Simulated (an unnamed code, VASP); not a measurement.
## Al47ZnO72 in two plane-wave programs

Wanted: the spread between two codes on one cell, functional and k mesh. The cell is taken from a series of runs on this material, whose earlier steps may have relaxed, scaled, displaced or heated it; both programs get it as it stands.

Program: the unnamed code. Level of theory: plane waves, with VASP 6.6.1 beside it; PBE0 form with 15 % exact exchange. Results are calculated unless marked as measured.

### 1. The starting structure

The cell holds 120 atoms: 47 Al, 72 O and 1 Zn. Cell: a = 9.616 Å, b = 9.616 Å, c = 13.123 Å, α = 90.0°, β = 90.0°, γ = 120.0°. It derives from Al2O3 (Al2O3 (R-3c)). Nearest the centre at fractional (0.320, 0.486, 0.417): O55 at 0.16 Å, Zn120 at 1.75 Å, Al21 at 1.89 Å, Al2 at 1.98 Å, Al5 at 2.00 Å, O58 at 2.55 Å, O48 at 2.59 Å, O70 at 2.69 Å.

### 2. The unnamed code: single point, PBE0 form with 15 % exact exchange

The unnamed code runs on its PAW soft_1 files.

With cell and atoms fixed, the geometry can't cause a difference; cores, projectors, grids and the points listed under the comparison can.

Contents of input.yaml:

```yaml
crystal:
  checkpoint: "../q0_M1_trap.hrelax.run"
  host: checkpoint
basis:
  ecutwfc: 420
  xc_grid: 2
hamiltonian:
  xc: { preset: pbe0, exx: 0.15 }
  pseudopotentials: { kind: paw, paw: { folder: soft_1 } }
kpoints:
  mp_grid: { grid: [1, 1, 1] }
magnetization:
  spin_polarized: true
  initial_magnetization: 1
  spin_locking: { lock_magnetization: hard }
scf:
  occupations: { method: fermi_dirac, width: 0.01 }
  max_iter: 60
output:
  forces: true
  charged_corrections:
    epsilon: [3.32, 3.32, 3.29]
    static_epsilon: [10.2, 10.2, 12.56]
    defect_position: [0.319741, 0.486408, 0.416667]
  eigenvalues: true
  eigenstates: { localisation: true }
  efg: {}
checkpoint:
  read: "../q0_M1_trap.hrelax.run"
  write: "../q0_M1_trap.hyb2.run"
  compress: false
  write_wavefunctions: true
  write_every: 100000
```

On the command line:

```sh
$ dft run input.yaml --threads 32 --pin off --max-ram 131891MiB --backend cuda --events-out ev --progress --plain --runs-dir out
```

Numbers of over 12 decimals in the logs are rounded to 6 here.

Log:

```text
Warning: checkpoint.read: hamiltonian.xc differs: saved pbe0, current {"exchange":"pbe","correlation":"pbe","exx":{"coeff":0.15,"omega":null}}; the SCF iterates under this deck's functional from the saved state
Warning: checkpoint.read: where the exact-exchange loop starts from the saved orbitals it accepts no state on its first cycle, because this run solves another Hamiltonian than the state is shown to have been converged in: a small first step does not show that the loop stands at its own fixed point
crystal.checkpoint: the structure is that of <dir>, a `relax` run, at its step 15: its result, under pbe0 at a charge of 0 e; 120 atoms read, 1 with a starting moment; this deck's functional is {"exchange":"pbe","correlation":"pbe","exx":{"coeff":0.15,"omega":null}}; crystal.structure_sha256 for this input is
Engine: dft, aarch64-unknown-linux-gnu
Pseudopotentials: kind: paw
Pseudopotential: Al, paw, valence charge 3, recommended cutoff 420 eV (normal), soft_1/Al.paw
Pseudopotential: O, paw, valence charge 6, recommended cutoff 420 eV (normal), soft_1/O.paw
Pseudopotential: Zn, paw, valence charge 12, recommended cutoff 420 eV (normal), soft_1/Zn.paw
Functional definition: unnamed
  parameter a_1 = 0.15
  exchange = (1 - a_1)*pbe_x + a_1*exact_x
  correlation = pbe_c
[...]
Crystal: 120 atoms, lattice volume = 1050.800 Å³
Basis set: ecut = 420 eV, 20497 PW (Γ), exchange–correlation on 144×144×180 points (8 copies of the dense FFT grid, shifted against one another)
Bands: 413, of which v1, the nominal top of the filled ones, is band 293 counted from 1 (292 counted from 0)
Symmetry: 1 space group operations
Space group: P1 (ITA 1), of the structure as read, at distance tolerance 1.0e-4 Å
Magnetic group: BNS 1.1 (UNI 1), of the structure as read, at distance tolerance 1.0e-4 Å
k-points: 1
Non-local potential: Al, projectors of the file, l = 0: 2, l = 1: 2, l = 2: 1
Non-local potential: O, projectors of the file, l = 0: 2, l = 1: 2, l = 2: 1
Non-local potential: Zn, projectors of the file, l = 0: 2, l = 1: 2, l = 2: 3, l = 3: 1
PAW form: soft (Blöchl's): semilocal exchange-correlation on the pseudo side does not see the compensation charge
PAW frozen core: Al, regenerated for the run's functional, and the local potential with it (the file was generated under x = pbe(κ = 0.804, μ = 0.219515), c = pbe(β = 0.066725))
PAW frozen core: O, regenerated for the run's functional, and the local potential with it (the file was generated under x = pbe(κ = 0.804, μ = 0.219515), c = pbe(β = 0.066725))
PAW frozen core: Zn, regenerated for the run's functional, and the local potential with it (the file was generated under x = pbe(κ = 0.804, μ = 0.219515), c = pbe(β = 0.066725))
PAW one-centre angular grid: Al, 110 points (default); XC on 64 Gauss nodes
PAW one-centre angular grid: O, 110 points (default); XC on 64 Gauss nodes
PAW one-centre angular grid: Zn, 590 points (default); XC on 64 Gauss nodes
Initial density: read from a saved state, or passed on in memory by an earlier SCF of this step, an earlier step, the calling program or the single point that the run made first
Starting moments: Σ|m| = 1 μB on 1 of 120 sites; this step starts from the density that it was given
Initial wavefunctions: those read from a saved state, or passed on in memory by an earlier step or the calling program
[...]
Functional: x = 0.85 pbe(κ = 0.804, μ = 0.219515) + 0.15 exact, c = pbe(β = 0.066725)
Exchange kernel: α = 0.1500, full range, Wigner–Seitz truncation, v(0) = 3502.6809 eV·Å³, q-mesh 1×1×1, nearest image of the exchange supercell L = 9.62 Å, pair-density grid 48×48×64, without the augmentation charges, whose exchange is taken in its separable form (sized by the pseudopotential files, 60×60×90 at the most), smooth part of the exact exchange by density-matrix convolution of real orbitals (pair densities
Frozen-core exchange: fock
iter 1 solved again at ethr=2.17e-5 eV; its pass at ethr=1.00e-1 eV (dr2=1.27e-1 eV) is discarded
SCF iter   1: F=—  HF=-69627.715058 eV  |Δ(HF+E_count)|=         —  Δρ=2.96e-3 (↑1.68e-3 ↓2.96e-3)  dr2=1.62e-1  dr2_m=1.20e-2  M=1.000 μB ∫|m|=1.163 μB  Hψ=4443
preconditioner: auto → none  [insulator: Δε(μ)=1.003 eV  Ē_g=19.123 eV  σ=0.010 eV  W_gap=1.00  n_scr=286 (ndim 8)  ℏωp=27.7 eV  f_vac=0.000  D(μ)=0.00/eV (n_scr^D=0)]
SCF iter   2: F=—  HF=-69627.730431 eV  |Δ(HF+E_count)|=   1.54e-2  Δρ=2.02e-3 (↑1.33e-3 ↓2.02e-3)  dr2=4.56e-2  dr2_m=1.01e-2  M=1.000 μB ∫|m|=1.152 μB  Hψ=2088
[...]
SCF iter   8: F=-69627.721850 eV  HF=-69627.721853 eV  |Δ(HF+E_count)|=   1.34e-6  Δρ=2.59e-5 (↑1.07e-5 ↓2.59e-5)  dr2=6.67e-6  dr2_m=2.48e-6  M=1.000 μB ∫|m|=1.149 μB  Hψ=1737
SCF 1 stopped early in 8 iterations: F = -69627.721850 eV  dr2 = 6.67e-6
  Residual-converged pass: ⟨swp⟩=3.0  Hψ=1880  notcnv=0  max |occ|·‖R‖ = 5.0e-6 eV (tolerance 6.7e-6 eV)  dr2=6.80e-6  dr2_m=2.49e-6  dr2_onsite=6.58e-7  max |Δocc| = 0.0e0
  greatest PAW one-centre occupation: 0.994 electrons in one spin orbital (limit 2), on the Zn atom at site 99 (counted from 0), in its partial waves of l = 2
hybrid outer 1: dexx = +5.360e-2 eV, tail = 4.54e-5 eV
[...]
Exchange kernel: α = 0.1500, full range, Wigner–Seitz truncation, v(0) = 3502.6809 eV·Å³, q-mesh 1×1×1, nearest image of the exchange supercell L = 9.62 Å, pair-density grid 48×48×64, without the augmentation charges, whose exchange is taken in its separable form (sized by the pseudopotential files, 60×60×90 at the most), smooth part of the exact exchange by density-matrix convolution of real orbitals (pair densities
Frozen-core exchange: fock
SCF iter   1: F=—  HF=-69627.721551 eV  |Δ(HF+E_count)|=         —  Δρ=2.16e-5 (↑8.11e-6 ↓2.16e-5)  dr2=6.46e-6  dr2_m=9.27e-7  M=1.000 μB ∫|m|=1.149 μB  Hψ=2564
preconditioner: auto → none  [insulator: Δε(μ)=1.115 eV  Ē_g=19.136 eV  σ=0.010 eV  W_gap=1.00  n_scr=286 (ndim 8)  ℏωp=27.7 eV  f_vac=0.000  D(μ)=0.00/eV (n_scr^D=0)]
SCF iter   2: F=—  HF=-69627.721551 eV  |Δ(HF+E_count)|=   1.67e-7  Δρ=1.21e-5 (↑5.73e-6 ↓1.21e-5)  dr2=7.96e-7  dr2_m=5.04e-7  M=1.000 μB ∫|m|=1.149 μB  Hψ=1720
SCF iter   3: F=—  HF=-69627.721552 eV  |Δ(HF+E_count)|=   7.39e-7  Δρ=9.48e-6 (↑4.42e-6 ↓9.48e-6)  dr2=6.77e-7  dr2_m=2.89e-7  M=1.000 μB ∫|m|=1.149 μB  Hψ=2090
SCF iter   4: F=—  HF=-69627.721553 eV  |Δ(HF+E_count)|=   6.39e-7  Δρ=1.00e-5 (↑5.33e-6 ↓1.00e-5)  dr2=2.24e-6  dr2_m=1.70e-7  M=1.000 μB ∫|m|=1.149 μB  Hψ=2217
SCF iter   5: F=—  HF=-69627.721552 eV  |Δ(HF+E_count)|=   2.72e-7  Δρ=5.70e-6 (↑2.28e-6 ↓5.70e-6)  dr2=5.23e-7  dr2_m=6.31e-8  M=1.000 μB ∫|m|=1.149 μB  Hψ=1737
SCF iter   6: F=—  HF=-69627.721552 eV  |Δ(HF+E_count)|=   1.65e-8  Δρ=2.06e-6 (↑1.09e-6 ↓2.06e-6)  dr2=8.32e-8  dr2_m=8.85e-9  M=1.000 μB ∫|m|=1.149 μB  Hψ=1799
[...]
SCF iter   8: F=—  HF=-69627.721552 eV  |Δ(HF+E_count)|=   4.98e-9  Δρ=4.60e-7 (↑2.01e-7 ↓4.60e-7)  dr2=2.04e-9  dr2_m=7.15e-10  M=1.000 μB ∫|m|=1.149 μB  Hψ=1639
SCF iter   9: F=—  HF=-69627.721552 eV  |Δ(HF+E_count)|=  9.17e-10  Δρ=1.52e-7 (↑8.10e-8 ↓1.52e-7)  dr2=2.90e-10  dr2_m=5.87e-11  M=1.000 μB ∫|m|=1.149 μB sched 1.00e-12)  Hψ=1420
SCF iter  10: F=-69627.721552 eV  HF=-69627.721552 eV  |Δ(HF+E_count)|=  2.04e-10  Δρ=7.44e-8 (↑3.07e-8 ↓7.44e-8)  dr2=4.99e-11  dr2_m=1.25e-11  M=1.000 μB ∫|m|=1.149 μB sched 1.00e-12)  Hψ=1445
SCF 2 converged in 10 iterations: F = -69627.721552 eV  dr2 = 4.99e-11
  Residual-converged pass: ⟨swp⟩=3.0  Hψ=1552  notcnv=0  max |occ|·‖R‖ = 1.5e-7 eV (tolerance 2.7e-7 eV)  dr2=5.43e-11  dr2_m=1.41e-11  dr2_onsite=7.00e-12  max |Δocc| = 0.0e0
hybrid outer 2: dexx = +4.223e-6 eV, tail = 4.68e-9 eV, Δε = 1.20e-3 eV (about 1.81e-5 eV left of the loop's levels), ΔF = 8.09e-3 eV/Å (tail 4.35e-4)
this state was not tested for a lower state beside it, because the functional holds exact exchange (a hybrid, or Hartree-Fock), whose exchange loop this test does not read (fock_operator); the stability check (scf.self_checks: high) cannot read this state: a pseudopotential is PAW: the check reads norm-conserving sets alone
hybrid SCF converged: 2 outer / 18 inner (+0 warm-up), last move |dexx| = 4.22e-6 eV, tail = 4.68e-9 eV
Magnetization: 1.0000 μB (293.0000 up, 292.0000 down)
Absolute magnetization: 1.1505 μB (∫|ρ↑−ρ↓|, with the PAW one-centre terms)
Spin contamination: 0.0046 ħ² per cell (⟨S²⟩ above its minimum at these occupations)
Per-site moments (μB) at R_I (Å): [(1.5631641268815227e-5, 0.768461), (-0.000148687, 0.773018), (7.673986775022428e-5, 0.772774), (2.9139211213268356e-8, 0.772779), (-8.073001716697124e-5, 0.771245), (-7.693322447115194e-5, 0.759035), (-1.2341286856736826e-5, 0.766410), (7.753388234498493e-6, 0.772454), (-2.2774141764106668e-5, 
Free energy (F): -69627.721552 eV
Frozen-core exchange: fock
Harris-Foulkes:  -69627.721552 eV  (|F-HF|=4.37e-11)
Internal energy: -69627.721552 eV  (E = F + TS)
E sigma→0 (E₀):  -69627.721552 eV
Fermi energy:    7.325945 (↑ 10.221174, ↓ 7.325944) eV
--- Per-component energies (eV) ---
  E_band       = -107.304759
  E_kinetic    = 13808.469883
  E_local      = -26140.821337  (includes V_loc(G=0)·N_el)
  E_nonlocal   = 4964.344480
  E_hartree    = 9998.718430
  E_xc         = -6164.647051
  E_vxc        = -7068.037791  (∫ρ·V_xc dr)
  E_exx        = -1144.448667  (= α·E_x^exact, valence–valence)
  E_paw        = -35555.764256  (= ΣΔE_a)
  E_vpaw       = -3379.855346  (= ΣTr[D̂ρ^β])
  E_aug_tail   = 0.056313  (compensation charges beyond the density's cutoff)
  E_ewald      = -29391.643853
  E_core_change = -1.985493  (= ΣΔE_core)
  E_smearing   = -0.000000  (= −TS)
  E_closure    = 0.000000  (closes the sum)
  Σ components = -69627.721552   (vs F -69627.721552, Δ=1.46e-11)
--- Forces (eV/Å), atoms counted from 1 ---
  atom   1  Al     0.00475903     0.00157129    -0.01207517
  atom   2  Al    -0.00707672    -0.05349757    -0.08861690
  atom   3  Al     0.03333755     0.03038266     0.02371171
  atom   4  Al    -0.00131122    -0.01003007     0.03665216
  atom   5  Al    -0.00355689    -0.07551741     0.07508373
  atom   6  Al     0.07917161     0.01677769     0.00687304
  [... 114 more lines of this table ...]
  max |Σ_I F_I| component: 9.28e-5 eV/Å
--- PAW observables at the nuclei: V_zz in 10²¹ V/m², potentials from the cell's mean, atoms counted from 1 ---
  atom   1  Al V_zz =    +0.660046   η = 0.4796   by run symmetry: allowed
            electrostatic potential = -1230.661000 V   contact ρ = 10116.559468 e/Å³   contact ρ_s (e/Å³): all electrons -0.001591, valence -0.001611
  atom   2  Al V_zz =    +0.417716   η = 0.7227   by run symmetry: allowed
            electrostatic potential = -1230.622204 V   contact ρ = 10116.499026 e/Å³   contact ρ_s (e/Å³): all electrons -0.012103, valence -0.012194
  atom   3  Al V_zz =    +0.603729   η = 0.2143   by run symmetry: allowed
            electrostatic potential = -1230.640541 V   contact ρ = 10116.539391 e/Å³   contact ρ_s (e/Å³): all electrons -0.005092, valence -0.005285
  [... 234 more lines of this table ...]
--- Band table (eV) ---
  k-point 0 ↑: bands = ["-13.6560", "-13.2343", "-13.1711", "-12.8342", "-12.6431", "-12.6266", "-12.6189", "-12.5848", "-12.5835", "-12.5302", "-12.5181", "-12.4668", "-12.3634", "-12.2733", "-12.260
  k-point 0 ↓: bands = ["-13.6259", "-13.1793", "-13.1414", "-12.6419", "-12.6302", "-12.6160", "-12.6153", "-12.5795", "-12.5608", "-12.5064", "-12.4820", "-12.4233", "-12.2670", "-12.2582", "-12.247
```

Elapsed: 17 s, on 1 × NVIDIA GB200 with 32 threads of Arm Neoverse V2, shared host; peak memory 2.6 GiB.

### 3. VASP: single point, PBE0 form with 15 % exact exchange

The same cell, functional, mesh and smearing now go to VASP, with its own data sets.

Lines of VASP's logs that name or quote its potential files are left out.

The run reads the wave functions of an earlier VASP run, which isn't shown here.

Contents of INCAR:

```
SYSTEM = Al47ZnO72
PREC = Accurate
ENCUT = 520
EDIFF = 1E-06
NELM = 100
ISMEAR = -1
SIGMA = 0.01
LREAL = Auto
ALGO = Normal
LHFCALC = .TRUE.
AEXX = 0.15
GGA = PE
LASPH = .TRUE.
NBANDS = 376
ISPIN = 2
MAGMOM = 0 -0 0 0 -0 -0 -0 0 -0 -0 -0 -0 0 -0 -0 -0 -0 0 -0 0 -0 -0 -0 0 0 -0 -0 0 0 0 -0 -0 0 0 -0 -0 -0 -0 -0 -0 0 -0 -0 -0 -0 -0 -0 0.01 0 0 0 0 0.03 0 0.03 0.01 -0 0 0 0 0 0 -0 0 0 0 0 0 0.01 0 0 0 0 0 0 0 0 0 0 0 0 0 0 0.02 0 0 0 0 0.01 0 0.01 0 0 0 0 0 0 0 0 0 0 0 -0 0 0 0 0 0 0 0 0 0.03 0.12 0.03 0 0 0.53 0 0 0.06
PRECFOCK = Fast
LORBIT = 11
LWAVE = .FALSE.
LCHARG = .FALSE.
ISIF = 2
NUPDOWN = 1
```

Contents of POSCAR:

```
Al47ZnO72
1.0
    9.6157723509      0.0000000000      0.0000000000
   -4.8078861755      8.3275031329      0.0000000000
    0.0000000000      0.0000000000     13.1226310083
Al O Zn
47 72 1
Direct
    0.0002700000      0.0002100000      0.6486200000
    0.1689000000      0.3341400000      0.3146100000
[... 2 atom lines left out ...]
    0.1646400000      0.3339200000      0.5193700000
    0.3340600000      0.1667700000      0.1852500000
[... 2 atom lines left out ...]
    0.3324800000      0.1637800000      0.4818100000
    0.0008300000      0.0007500000      0.3525700000
[... 2 atom lines left out ...]
    0.9984600000      0.4994600000      0.6491900000
    0.1674500000      0.8337600000      0.3155400000
[... 2 atom lines left out ...]
    0.1663300000      0.8328300000      0.5190300000
    0.3340800000      0.6678100000      0.1848200000
[... 2 atom lines left out ...]
    0.3313200000      0.6670500000      0.4828700000
    0.0004600000      0.4990400000      0.3531600000
[... 1 atom line left out ...]
    0.3314900000      0.6653200000      0.6860100000
[... 1 atom line left out ...]
    0.6667600000      0.3236100000      0.3202300000
[... 2 atom lines left out ...]
    0.6651800000      0.3308600000      0.5212300000
[... 3 atom lines left out ...]
    0.8334600000      0.1649400000      0.4818900000
    0.4997000000      0.9958700000      0.3524700000
[... 2 atom lines left out ...]
    0.4994100000      0.4996800000      0.6478500000
    0.6669600000      0.8303500000      0.3141700000
[... 2 atom lines left out ...]
    0.6684900000      0.8332500000      0.5184500000
[... 1 atom line left out ...]
    0.4948900000      0.5008700000      0.1483700000
[... 1 atom line left out ...]
    0.8358900000      0.6673600000      0.4818100000
[... 2 atom lines left out ...]
    0.0090200000      0.3305500000      0.4172400000
[... 3 atom lines left out ...]
    0.1804300000      0.0132600000      0.5837600000
    0.3439500000      0.3447900000      0.2447400000
[... 1 atom line left out ...]
    0.3023900000      0.4839700000      0.4205600000
[... 2 atom lines left out ...]
    0.1682000000      0.1806700000      0.4162900000
[... 1 atom line left out ...]
    0.0006400000      0.1531700000      0.2496500000
[... 1 atom line left out ...]
    0.3336200000      0.3193000000      0.5828500000
[... 5 atom lines left out ...]
    0.3464800000      0.4995800000      0.7503200000
[... 1 atom line left out ...]
    0.1781900000      0.5135500000      0.5865100000
    0.3474600000      0.8466600000      0.2503100000
[... 4 atom lines left out ...]
    0.1649800000      0.6800700000      0.4175500000
    0.3316100000      0.5146000000      0.0816300000
[... 2 atom lines left out ...]
    0.3326800000      0.8187600000      0.5840000000
    0.1533200000      0.5003700000      0.2498400000
[... 1 atom line left out ...]
    0.4859200000      0.6656500000      0.5829100000
    0.5171100000      0.3198600000      0.4191200000
[... 4 atom lines left out ...]
    0.8473800000      0.3459200000      0.2509400000
[... 11 atom lines left out ...]
    0.9862600000      0.1666200000      0.5842600000
    0.5131500000      0.8300400000      0.4164900000
[... 3 atom lines left out ...]
    0.6799500000      0.5134800000      0.5833100000
[... 5 atom lines left out ...]
    0.6803100000      0.6921000000      0.4174700000
[... 1 atom line left out ...]
    0.5053200000      0.6574000000      0.2435000000
[... 2 atom lines left out ...]
    0.6656500000      0.4941000000      0.2389700000
[... 2 atom lines left out ...]
    0.4939300000      0.4972000000      0.3669700000
```

Contents of KPOINTS:

```
Automatic mesh
0
Gamma
1 1 1
0 0 0
```

PAW data sets: Al, O and Zn (PBE family, release 64).

On the command line:

```sh
$ export OMP_NUM_THREADS=3
$ mpirun -np 1 vasp_gam
```

Log:

```text
[banner, memory and clock lines left out]
running    1 mpi-ranks, on    1 nodes
[...]
Offloading initialized ...    1 GPUs detected
[...]
LDA part: xc-table for (Slater+PW92), standard interpolation
 found WAVECAR, reading the header
 POSCAR, INCAR and KPOINTS ok, starting setup
[...]
reading WAVECAR
 the WAVECAR file was read successfully
 initial charge from wavefunction
 entering main loop
       N       E                     dE             d eps       ncg     rms          rms(c)
DAV:   1    -0.103024753873E+04   -0.10302E+04   -0.92643E+00  2112   0.872E+00    0.235E+01
DAV:   2    -0.103093592490E+04   -0.68839E+00   -0.20871E+00  2104   0.534E+00    0.164E+01
DAV:   3    -0.103115336736E+04   -0.21744E+00   -0.24160E+00  1952   0.294E+00    0.134E+01
DAV:   4    -0.103158307127E+04   -0.42970E+00   -0.43235E+00  2056   0.729E+00    0.693E+00
[...]
DAV:  16    -0.103168094494E+04    0.61308E-05   -0.90134E-06  1864   0.108E-02    0.182E-02
DAV:  17    -0.103168094248E+04    0.24604E-05   -0.27631E-06  1368   0.804E-03    0.106E-02
DAV:  18    -0.103168094156E+04    0.92700E-06   -0.34857E-06  1576   0.660E-03
   1 F= -.10316809E+04 E0= -.10316809E+04  d E =-.100806E-13  mag=     0.9998
```

From OUTCAR (step 3):

```text
 magnetization (x)
# of ion       s       p       d       tot
------------------------------------------
    1       -0.000   0.000   0.000   0.000
    2       -0.000  -0.000   0.000  -0.000
    3       -0.000   0.000   0.000  -0.000
    4       -0.000   0.000   0.000   0.000
    5       -0.000  -0.000   0.000  -0.000
    6       -0.000  -0.000   0.000  -0.000
[...]
118       -0.000   0.000   0.000   0.000
  119       -0.000   0.000   0.000   0.000
  120       -0.006  -0.007   0.060   0.047
--------------------------------------------------
tot          0.002   0.814   0.060   0.877
```

The k-mesh is coarse for unscreened exact exchange, which converges slowly with it.

### 4. Comparison

Known differences besides the potentials themselves: exact exchange at q = 0 is treated differently, which shows on coarse meshes; VASP keeps PBE cores, the unnamed code makes them for the functional; the cutoff is 420 eV in the unnamed code and 520 eV in VASP (PREC = Accurate, projectors in real space); VASP takes a coarser grid for exact exchange (PRECFOCK = Fast); site moments are counted in spheres of each program's own size. Total energies have different zeros and are not compared.

Both answers:

```tsv
quantity	unnamed code	VASP	difference
total moment, fixed by the input (μB)	1.00	1.00	0.00
moment on O117 (μB)	0.53	0.51	+0.02
moment on O113 (μB)	0.12	0.12	0.00
moment on Zn120 (μB)	0.06	0.05	+0.01
```

Forces on 9 of the 120 atoms, those with the largest forces and the largest differences (eV/Å; atoms numbered as in POSCAR):

```tsv
atom	unnamed code x, y, z	VASP x, y, z
Al26	-0.164, 0.297, -0.293	-0.177, 0.317, -0.326
Al42	-0.202, -0.292, 0.202	-0.211, -0.316, 0.221
Al43	0.351, -0.001, 0.142	0.380, -0.001, 0.132
O55	0.043, 0.027, -0.042	-0.026, 0.030, -0.020
O84	-0.095, -0.051, 0.056	-0.077, -0.101, 0.083
O112	-0.050, 0.023, 0.033	-0.026, 0.079, 0.055
O113	0.106, -0.024, -0.131	0.122, -0.026, -0.146
O117	-0.148, 0.012, 0.146	-0.157, 0.006, 0.163
Zn120	0.263, 0.026, -0.241	0.302, 0.026, -0.280
```

The forces differ by 10 meV/Å r.m.s., which is 17.6 % of the r.m.s. force of 0.058 eV/Å (both taken over all components).

### 5. Results

- r.m.s. force difference (single point, PBE0 form with 15 % exact exchange): 10 meV/Å

**Reading.** The r.m.s. force difference is 10 meV/Å (single point, PBE0 form with 15 % exact exchange), within the 12 meV/Å picked in this series as the mark of a large difference. How closely two codes agree says nothing of how well the functional describes the real material.

[Lines on the potential files, build, host, timing and source positions are cut from VASP's logs without a mark.]

[Logs are printed without paths, hosts, clocks, repeated set-up lines and the standing remarks that a program may print on its own settings, such as how far it seeks lower states.]

[Hosts, paths, dates, database ids (printed as entryN), source tags and the programs' standing remarks are cut or masked in the printed files.]

[VASP runs that did not converge can be left out without a line of their own.]
